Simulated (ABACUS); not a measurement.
## AgI under changes of volume

One of the cells (33.902 Å³/atom); the others are scaled copies at fixed shape and fractional positions:

```
CELL_PARAMETERS angstrom
0.00000 3.23650 3.23650
3.23650 0.00000 3.23650
3.23650 3.23650 0.00000
ATOMIC_POSITIONS crystal
I 0.75000 0.75000 0.75000
Ag 0.00000 0.00000 0.00000
```

Measurements of this composition are mostly on another form, of space group No. 229.

* Program: ABACUS 3.10.1
* Functional: PBEsol
* Potentials or basis: PseudoDojo NC SR 0.4.1 PBEsol standard
* Cutoff: 1116 eV
* Density cutoff: 4463 eV
* Basis: plane waves
* k mesh: 7 × 7 × 7
* Occupations: fermi-dirac, width 0.05 eV
* Spin: no spin polarisation

```csv
volume (Å³/atom),energy over the lowest point (meV/atom),pressure (GPa),gap on the mesh (eV)
31.868,?,?,?
32.546,4.29,1.2,1.19
33.224,0.55,0.4,1.20
33.902,0.00,-0.3,1.20
34.580,2.25,-0.9,1.20
35.258,6.95,-1.4,1.20
35.936,13.80,-1.9,1.21
```

Task: What does the run at 31.868 Å³/atom give?

Result: Energy over the lowest point 11.66 meV/atom; pressure 2.2 GPa; gap on the mesh 1.19 eV.

Worked out: A Birch-Murnaghan fit of order 3 (a polynomial in V^(-2/3)) to the other rows has its minimum at 33.69 Å³/atom with B0 = V·E''(V) = 34 GPa and B' = 5.5. It gives 11.67 meV/atom at 31.868 Å³/atom, against the run's 11.66, and -dE/dV = 2.2 GPa, against 2.2. A straight line through the other rows of the gap, of slope 0.144 eV per unit of ln V (its deformation potential), extrapolates to 1.19 eV, against the run's 1.19.

Energies are extrapolated to zero smearing.

Caveats: spin-orbit coupling is left out, which moves the levels of the heavy elements.

Cost: 7 timed runs behind this (PBEsol equation of state; inputs of 2 atoms) took 4.9 to 6.7 s of wall time each (median 5 s), on 4 MPI ranks of AMD EPYC 9R45 (Zen 5). Launch command: `OMP_NUM_THREADS=1 mpirun -np 4 abacus > log`. The hosts were shared with other jobs.
